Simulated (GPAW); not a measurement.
# InAs (P6_3mc) in GPAW: notebook

Aim: see how the results for InAs move with the level of theory and the settings. Levels: PBEint, LDA. Tasks: band structure.

Everything below comes from runs of GPAW 26.7.0. Logs are shortened: lines on timing, memory, paths and dates and some standing lists are left out, and cuts for length are marked. The log counts tension as positive stress, the text compression.

**1. The structure**

Symmetry: P6_3mc, No. 186, hexagonal system. The conventional cell has a = 4.311 Å, b = 4.311 Å, c = 7.089 Å, α = 90.00°, β = 90.00°, γ = 120.00°. In (site symmetry 3m) is surrounded by 4 As at 2.64 to 2.65 Å. Around As (site symmetry 3m) lie 4 In at 2.64 to 2.65 Å.

Measurements of this composition are mostly on another form, of space group No. 216.

**2. Band structure, PBEint, spin-orbit coupling, no magnetisation**

run.py reads:

```python
import numpy as np
from ase.dft.bandgap import bandgap
from ase.io import read, write
from ase.units import GPa
from gpaw import GPAW, PW, setup_paths
from gpaw.spinorbit import soc_eigenstates

setup_paths.insert(0, '.')

atoms = read('InAs.cif')

calc = GPAW(mode=PW(600),
            xc='GGA_X_PBEINT+GGA_C_PBEINT',
            kpts={'size': (5, 5, 3), 'gamma': True},
            occupations={'name': 'fermi-dirac', 'width': 0.05},
            nbands=31,
            convergence={'density': 1e-05, 'energy': 1e-05},
            maxiter=150,
            txt='gpaw.txt')
atoms.calc = calc
energy = atoms.get_potential_energy()
forces = atoms.get_forces()
stress = atoms.get_stress()
calc.write('gs.gpw')
write('result.traj', atoms)
print(f'Energy: {energy:.6f} eV')
print('Forces (eV/A):')
print(forces.round(4))
print('Stress (GPa):', (stress / GPa).round(3))
print('Fermi level:', round(calc.get_fermi_level(), 4), 'eV')
print(f'Gap: {bandgap(calc)[0]:.4f} eV, direct: {bandgap(calc, direct=True)[0]:.4f} eV')

path = atoms.cell.bandpath('GMKGALHA,LM,KH', npoints=100, eps=1e-4)
bs_calc = calc.fixed_density(kpts=path, symmetry='off', nbands=52,
                             convergence={'bands': 'CBM+6.0', 'eigenstates': 1e-6}, txt='bands.txt')
bs = bs_calc.band_structure()
bs.write('bs.json')
print(f'Gap on the path: {bandgap(bs_calc)[0]:.4f} eV')

soc = soc_eigenstates(bs_calc, theta=90, phi=45)
np.savetxt('soc_bands.dat', soc.eigenvalues(), fmt='%.4f')
mesh = soc_eigenstates('gs.gpw', theta=90, phi=45)
np.savetxt('soc_mesh.dat', mesh.eigenvalues(), fmt='%.4f')
print('Fermi level with spin-orbit coupling:', round(mesh.fermi_level, 4), 'eV')
```

InAs.cif reads:

```cif
data_InAs
_cell_length_a 4.31139970
_cell_length_b 4.31139970
_cell_length_c 7.08878558
_cell_angle_alpha 90.00000000
_cell_angle_beta 90.00000000
_cell_angle_gamma 120.00000000
_space_group_name_H-M_alt 'P6_3mc'
_space_group_name_Hall 'P 6c -2c'
_space_group_IT_number 186
loop_
_space_group_symop_operation_xyz
'x,y,z'
'x-y,x,z+1/2'
'-y,x-y,z'
'-x,-y,z+1/2'
'-x+y,-x,z'
'y,-x+y,z+1/2'
'y,x,z+1/2'
'x,x-y,z'
'x-y,-y,z+1/2'
'-y,-x,z'
'-x,-x+y,z+1/2'
'-x+y,y,z'
loop_
_atom_site_label
_atom_site_type_symbol
_atom_site_symmetry_multiplicity
_atom_site_Wyckoff_symbol
_atom_site_fract_x
_atom_site_fract_y
_atom_site_fract_z
_atom_site_occupancy
In1 In 2 b 0.3333333333 0.6666666667 0.0005881400 1
As1 As 2 b 0.3333333333 0.6666666667 0.3749118600 1
```

Potentials or basis: PAW data sets generated in the run's folder for this functional, pw.

Run with:

```
> gpaw-setup -f GGA_X_PBEINT+GGA_C_PBEINT As In
> OMP_NUM_THREADS=1 python run.py
```

gpaw.txt:

```text
__  _  _
 | _ |_)|_||  |
 |__||  | ||/\| - 26.7.0

Input parameters:
  mode=PW(ecut=600.0),
  convergence={'density': 1e-05, 'energy': 1e-05},
  kpts=MonkhorstPack(size=(5, 5, 3), gamma=True),
  maxiter=150,
  nbands=31,
  occupations=Occupations(name='fermi-dirac', width=0.05),
  xc=XC(name='GGA_X_PBEINT+GGA_C_PBEINT')

Diagonalizing LCAO Hamiltonian
Converting LCAO to pw mode

            As

        As  In

        In

Atoms  # Å, Bohr magnetons
|   | symbol |         x |        y |        z |    initial magnetic moments |
|---|--------|-----------|----------|----------|-----------------------------|
| 0 |     In | -0.000000 | 2.489188 | 0.004169 | ( 0.0000,  0.0000,  0.0000) |
| 1 |     In |  2.155700 | 1.244594 | 3.548562 | ( 0.0000,  0.0000,  0.0000) |
| 2 |     As | -0.000000 | 2.489188 | 2.657670 | ( 0.0000,  0.0000,  0.0000) |
| 3 |     As |  2.155700 | 1.244594 | 6.202063 | ( 0.0000,  0.0000,  0.0000) |

Unit cell  # Å
| periodic |         x |        y |        z |  lengths |     angles |
|----------|-----------|----------|----------|----------|------------|
|      yes |  4.311400 | 0.000000 | 0.000000 | 4.311400 |  90.000000 |
|      yes | -2.155700 | 3.733782 | 0.000000 | 4.311400 |  90.000000 |
|      yes |  0.000000 | 0.000000 | 7.088786 | 7.088786 | 120.000000 |

Number of symmetries: 6
Symmetry operations  # r_c * U_cc + t_c -> r_c
|   | kind |            matrix            |
|---|------|------------------------------|
| 0 |  σ   |  1, 1, 0,  0,-1, 0,  0, 0, 1 |
| 1 |  E   |  1, 0, 0,  0, 1, 0,  0, 0, 1 |
| 2 |  C3  |  0, 1, 0, -1,-1, 0,  0, 0, 1 |
| 3 |  σ   |  0,-1, 0, -1, 0, 0,  0, 0, 1 |
| 4 |  σ   | -1, 0, 0,  1, 1, 0,  0, 0, 1 |
| 5 |  C3  | -1,-1, 0,  1, 0, 0,  0, 0, 1 |

BZ-sampling:
  Number of BZ points: 75
  Number of IBZ points: 12

  Monkhorst-Pack size: [5, 5, 3]
  Monkhorst-Pack shift: [0, 0, 0]

K-points  # in reciprocal-cell coordinates
|     |                                coordinates |     weight |
|-----|--------------------------------------------|------------|
|   0 | (  0.00000000,   0.00000000,   0.00000000) | 0.01333333 |
|   1 | (  0.00000000,   0.00000000,   0.33333333) | 0.02666667 |
|   2 | (  0.20000000,   0.00000000,  -0.33333333) | 0.08000000 |
|   3 | (  0.20000000,   0.00000000,   0.00000000) | 0.08000000 |
|   4 | (  0.20000000,   0.00000000,   0.33333333) | 0.08000000 |
|   5 | (  0.40000000,  -0.20000000,   0.00000000) | 0.08000000 |
|   6 | (  0.40000000,  -0.20000000,   0.33333333) | 0.16000000 |
|   7 | (  0.40000000,   0.00000000,  -0.33333333) | 0.08000000 |
|   8 | (  0.40000000,   0.00000000,   0.00000000) | 0.08000000 |
|   9 | (  0.40000000,   0.00000000,   0.33333333) | 0.08000000 |
| ... |                                            |            |
|  11 | (  0.40000000,   0.40000000,   0.33333333) | 0.16000000 |

Plane wave coefficients: 3823
Cutoff: 600.0 eV

Spin-components: 1 (collinear spins)
Bands:           31
Projectors:      22
Spin-degeneracy: 2
Datatype:        complex128

Density:
  Valence electrons: 36.0
  Components: 1
  Grid points: [25 25 42]
  Charge: 0.0  # |e|

Potential:
  Grid points: [25 25 42]

species:
  In:
    name:    Indium
    Z:       49.0
    valence: 13
    core:    36
    charge:  0.0  # [|e|]
    compensation charges:
      type: gauss
      rc: 0.36  # [Å]
      lmax: 2
    cutoffs:
      filter: 2.09  # [Å]
      core: 2.48  # [Å]
    projectors
    | kind |    occ | energy [eV] | rcut [Å] |
    |------|--------|-------------|----------|
    |   5s |  2.000 |      -8.167 |    1.185 |
    |   5p |  1.000 |      -2.461 |    1.244 |
    |   4d | 10.000 |     -18.577 |    1.148 |
    |    s |        |      19.044 |    1.185 |
    |    p |        |      24.750 |    1.244 |
    |    d |        |       8.635 |    1.148 |

    Using partial waves for In as LCAO basis

  As:
    name:    Arsenic
    Z:       33.0
    valence: 5
    core:    28
    charge:  0.0  # [|e|]
    compensation charges:
      type: gauss
      rc: 0.33  # [Å]
      lmax: 2
    cutoffs:
      filter: 1.87  # [Å]
      core: 2.96  # [Å]
    projectors
    | kind |    occ | energy [eV] | rcut [Å] |
    |------|--------|-------------|----------|
    |   4s |  2.000 |     -14.429 |    1.058 |
    |   4p |  3.000 |      -5.153 |    1.058 |
    |    s |        |      12.782 |    1.058 |
    |    p |        |      22.059 |    1.058 |
    |    d |        |       0.000 |    1.058 |

    Using partial waves for As as LCAO basis

Reference energy: -442732.351292  # eV

eigensolver:
  PPCG
  Converge bands: occupied
  niter=2

density mixing:
  MSR1-Mixer
  Pratt-step length: 0.05
  Maximum mixing coefficient: 0.75
  Old densities: 10
  SVD Regularization: 0.005
  Good broyden scale: 1.0
  Trust region scale: 1.0
  Backstep threshold: 4.0
  History deletion threshold: 6.0
  Fourier metric: weight=20.0, sigma=0.015

occupation numbers:
  Fermi-Dirac:
    width: 0.0500  # eV

poisson solver:
  ecut: 4800.0  # eV

xc functional:
  name: GGA_X_PBEINT+GGA_C_PBEINT with 2 nearest neighbor stencil

convergence criteria:
- Maximum integral of absolute [dens]ity change: 1e-05 electrons / valence electron
- Maximum [total energy] change in last 3 cyles: 1e-05 eV / valence electron
- Maximum integral of absolute [eigenst]ate change: 4e-08 eV^2 / valence electron
maximum number of iterations: 150

SCF iterations
|iter     | |      energy | eigst |  dens |
|---------|-|-------------|-------|-------|
|iter:   1| |  -17.122089 | -0.34 |       |
|iter:   2| |  -17.037197 | -2.30 | -1.18 |
|iter:   3| |  -16.700007 | -1.89 | -1.22 |
|iter:   4| |  -16.699291 | -3.25 | -1.79 |
|iter:   5| |  -16.699341 | -4.07 | -2.35 |
|iter:   6| |  -16.699429c| -5.37 | -3.05 |
|iter:   7| |  -16.699438c| -6.26 | -3.54 |
|iter:   8| |  -16.699436c| -6.95 | -3.98 |
|iter:   9| |  -16.699436c| -7.51c| -4.75 |
|iter:  10| |  -16.699436c| -8.15c| -5.23c|

Converged in 10 steps
Energy contributions relative to reference atoms: (reference = -442732.351292)

Energy contributions:
  Kinetic:          43.962945
  Coulomb:         -41.014014
  Zero:              0.276126
  External:          0.000000
  Xc:              -19.923302
  Entropy:          -0.002381
  Spinorbit:         0.000000
  ----------------------------
  Free energy:     -16.700626
  Extrapolated:    -16.699436

dipole moment: (0.000001, -0.000013, -20.126386)  # |e|*Ang

Fermi level: 4.536
Eigenvalues  # (at kpt = [0.000, 0.000, 0.000])
| band index |      eig [eV] | occ [0-2] |
|------------|---------------|-----------|
|          0 |        -9.848 |     2.000 |
|        ... |               |           |
|         11 |        -5.799 |     2.000 |
|         12 |        -1.164 |     2.000 |
|         13 |         3.502 |     2.000 |
|         14 |         3.502 |     2.000 |
|         15 |         4.179 |     1.998 |
|         16 |         4.428 |     1.793 |
[... 8 lines left out ...]
|         25 |        11.623 |     0.000 |
|         26 |        12.027 |     0.000 |
|        ... |               |           |
|         30 |        13.847 |     0.000 |

No gap
No difference between direct/indirect transitions

Forces  # eV/Ang
|        x |        y |        z |
|----------|----------|----------|
|  0.00000 | -0.00000 |  0.01738 |  # In   0
| -0.00000 |  0.00000 |  0.01747 |  # In   1
|  0.00000 | -0.00000 | -0.01732 |  # As   2
| -0.00000 |  0.00000 | -0.01745 |  # As   3

Stress tensor  # eV/Ang^3
|         x |         y |        z |
|-----------|-----------|----------|
| -0.000899 | -0.000000 | 0.000000 |
| -0.000000 | -0.000899 | 0.000000 |
|  0.000000 |  0.000000 | 0.000578 |

# Writing to gs.gpw (mode='')
```

It took 3.6 min on 1 thread of Arm Neoverse V1, shared host; peak memory 0.69 GiB.

What came out:

```
Free energy             : -16.7006 eV
Pressure                : 0.1 GPa
Largest force           : 0.017 eV/Å
Band gap on the k mesh  : 0.06 eV, direct
Band gap along the path : 0.02 eV, indirect (least direct gap 0.06 eV)
```

Forces in eV/Å, atoms in the order of the input:
```
In   0.000  0.000  0.017
In   0.000  0.000  0.017
As   0.000  0.000 -0.017
As   0.000  0.000 -0.017
```

Levels at the corners of the path, in eV from the valence-band top:
| point | band 32 | band 33 | band 34 | band 35 | band 36 | band 37 | band 38 | band 39 | band 40 | band 41 |
| --- | --- | --- | --- | --- | --- | --- | --- | --- | --- | --- |
| Γ | -0.46 | -0.37 | -0.37 | -0.04 | -0.04 | 0.02 | 0.02 | 0.53 | 0.53 | 3.32 |
| M | -2.39 | -2.03 | -2.03 | -1.10 | -1.10 | 1.47 | 1.47 | 1.91 | 1.91 | 3.46 |
| K | -2.62 | -2.62 | -2.61 | -2.34 | -2.34 | 2.39 | 2.40 | 3.74 | 3.95 | 3.96 |
| Γ | -0.46 | -0.37 | -0.37 | -0.04 | -0.04 | 0.02 | 0.02 | 0.53 | 0.53 | 3.32 |
| A | -0.80 | -0.55 | -0.55 | -0.55 | -0.55 | 1.07 | 1.07 | 1.07 | 1.07 | 4.08 |
| L | -1.97 | -1.81 | -1.81 | -1.81 | -1.81 | 1.24 | 1.24 | 1.24 | 1.24 | 2.98 |
| H | -3.23 | -1.59 | -1.59 | -1.53 | -1.53 | 1.92 | 1.92 | 1.99 | 1.99 | 4.37 |
| A | -0.80 | -0.55 | -0.55 | -0.55 | -0.55 | 1.07 | 1.07 | 1.07 | 1.07 | 4.08 |
| L | -1.97 | -1.81 | -1.81 | -1.81 | -1.81 | 1.24 | 1.24 | 1.24 | 1.24 | 2.98 |
| M | -2.39 | -2.03 | -2.03 | -1.10 | -1.10 | 1.47 | 1.47 | 1.91 | 1.91 | 3.46 |
| K | -2.62 | -2.62 | -2.61 | -2.34 | -2.34 | 2.39 | 2.40 | 3.74 | 3.95 | 3.96 |
| H | -3.23 | -1.59 | -1.59 | -1.53 | -1.53 | 1.92 | 1.92 | 1.99 | 1.99 | 4.37 |

Caveat: spin-orbit coupling was added after a scalar SCF, so levels and gaps hold it while energy, forces, pressure and moments don't; this program's spin-orbit splittings come out too wide for heavy elements.

(Part 1 of 2 ends here.)
